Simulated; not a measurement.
Quadrupolar parameters in Yb4Cl6O

The cell is a Materials Project structure (computed, not necessarily an observed phase), atoms as given.

Space group P6_3mc (No. 186); a = 8.9851, c = 6.7815 Å, γ = 120.00°.

| site | Wyckoff | site symmetry | x | y | z |
| --- | --- | --- | --- | --- | --- |
| Yb1 | 2b | 3m. | 0.6667 | 0.3333 | 0.9300 |
| Yb2 | 6c | .m. | 0.6023 | 0.8012 | 0.0019 |
| Cl9 | 6c | .m. | 0.5354 | 0.0708 | 0.2122 |
| Cl10 | 6c | .m. | 0.1385 | 0.8615 | 0.3875 |
| O | 2b | 3m. | 0.6667 | 0.3333 | 0.6067 |

One atom of each set is listed.

Computed with an electronic-structure code: DFT, PBE, plane waves and PAW, scalar-relativistic, 420 eV cutoff, Γ-centred 3×3×3 k-points, Fermi–Dirac smearing 0.02 eV.

Conventions: |V_zz| ≥ |V_yy| ≥ |V_xx|, η = (V_xx − V_yy)/V_zz, C_Q = eQV_zz/h. ν_Q = 3|C_Q|/[2I(2I − 1)].

¹⁷³Yb: I = 5/2, Q = 2800 mb; 35Cl: I = 3/2, Q = -81.12 mb; 17O: I = 5/2, Q = -25.58 mb. Q values from Pyykkö, Mol. Phys. 116, 1328 (2018).

Problem. What field gradients does the calculation give at each kind of site?

Solution. 

| site | atoms | first shell | C_Q (MHz) | η | ν_Q (MHz) |
| --- | --- | --- | --- | --- | --- |
| Yb1 | 2 | 1 O at 2.19 Å, 6 Cl at 2.80–3.05 Å; also 3 Cl at 3.47 Å | -2118 | 0.00 | 318 |
| Yb2 | 6 | 1 O at 2.21 Å, 7 Cl at 2.78–3.12 Å | -1629 | 0.23 | 244 |
| Cl9 | 6 | 6 Yb at 2.80–3.47 Å | -5.21 | 0.15 | 2.60 |
| Cl10 | 6 | 4 Yb at 2.78–3.05 Å | 4.08 | 0.12 | 2.04 |
| O | 2 | 4 Yb at 2.19–2.21 Å | -0.234 | 0.00 | 0.035 |

An axis of threefold or higher order runs through Yb1 and O, so V_zz lies along it and η is zero. At Yb2 V_zz points along its shortest bond, to O (within 4°).

The largest force is 0.5 eV/Å, so the atoms aren't at the calculated equilibrium and relaxing them would move these values. Without spin–orbit coupling the gradients at and beside Yb can be off by some per cent, at some sites by more. With a gap of 0.7 eV on this mesh, small gradients can still move by 0.1 × 10²¹ V/m² or more as the k-mesh gets denser.

Hardware: 1 thread of AMD EPYC 7R13 Processor (Zen 3) (x86_64; 16 cores open to the job, memory cap 2.5 GiB, no GPU), a shared host with a load of 0.4 a core. Wall time 94 s, CPU time 93 s, peak memory 1.1 GiB.
